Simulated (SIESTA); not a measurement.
Set up this calculation in SIESTA 5.4.2, as the native input.

```yaml
Task: single point
Functional: PBE
Potentials_or_basis: PseudoDojo 0.4 standard (PBE files)
Basis: DZP (energy shift 0.003 Ry; two zetas on semicore shells; d shell added on Cs)
Grid_cutoff: 500 Ry
Energy_shift: 0.003 Ry
k_mesh: 7 × 7 × 7
Occupations: fermi-dirac, width 0.05 eV
Spin: no spin polarisation
```

Crystal: CsH.

```
CELL_PARAMETERS angstrom
3.81841 0.00000 0.00000
0.00000 3.81841 0.00000
0.00000 0.00000 3.81841
ATOMIC_POSITIONS crystal
Cs 0.00000 0.00000 0.00000
H 0.50000 0.50000 0.50000
```

The cell comes from a database or a generator and needn't be the stable form of this composition.

The input as run:

CsH.fdf

```
SystemName                      CsH
SystemLabel                     CsH
NumberOfSpecies                 2
NumberOfAtoms                   2
%block ChemicalSpeciesLabel
  1  55 Cs
  2   1 H
%endblock ChemicalSpeciesLabel

LatticeConstant                 1.0 Ang
%block LatticeVectors
     3.8184085400     0.0000000000     0.0000000000
     0.0000000000     3.8184085400     0.0000000000
     0.0000000000     0.0000000000     3.8184085400
%endblock LatticeVectors
AtomicCoordinatesFormat         Fractional
%block AtomicCoordinatesAndAtomicSpecies
     0.0000000000     0.0000000000     0.0000000000  1  Cs
     0.5000000000     0.5000000000     0.5000000000  2  H
%endblock AtomicCoordinatesAndAtomicSpecies

%block kgrid.MonkhorstPack
    7   0   0  0.0
    0   7   0  0.0
    0   0   7  0.0
%endblock kgrid.MonkhorstPack
XC.Functional                   GGA
XC.Authors                      PBE
PAO.BasisSize                   DZP
PAO.EnergyShift                 0.003 Ry
Mesh.Cutoff                     500 Ry
OccupationFunction              FD
ElectronicTemperature           0.05 eV
MaxSCFIterations                120
SCF.MustConverge                false
SCF.Mixer.Method                Pulay
SCF.Mixer.Weight                0.25
SCF.Mixer.History               8
SCF.DM.Tolerance                5.0e-05
SCF.H.Tolerance                 1.0e-03 eV
WriteForces                     true
Charge.Mulliken                 end
Charge.Hirshfeld                end
Charge.Voronoi                  end
SaveRho                         true
SaveElectrostaticPotential      true
%block PAO.Basis
  Cs 5
  n=5 0 2
    4.696 0.000
  n=6 0 2
    9.500 0.000
  n=5 1 2
    5.738 0.000
  n=6 1 1
    9.500
  n=5 2 1
    7.000
%endblock PAO.Basis
```

Potentials or basis: PseudoDojo 0.4 standard (PBE files), DZP (energy shift 0.003 Ry; two zetas on semicore shells; d shell added on Cs).

The run is started by

```sh
$ siesta CsH.fdf > CsH.out 2>&1
```

Results of the run:

- Pressure: 0.5 GPa
- Band gap on the k mesh: 3.04 eV, indirect (least direct gap 3.16 eV)
- Hirshfeld charges: Cs +0.28; H -0.28 e
- Voronoi charges: Cs +0.30; H -0.30 e

Caveat: Mulliken charges of long-ranged orbitals can have an unphysical sign; spin-orbit coupling is left out, which moves the levels of the heavy elements; an odd mesh through Γ misses points on the zone boundary, where band edges often lie; the basis of atomic orbitals isn't converged, which shifts pressures, moduli and gaps.

It took 19 s on 1 thread of Arm Neoverse V1 (shared host), peak memory 0.22 GiB.
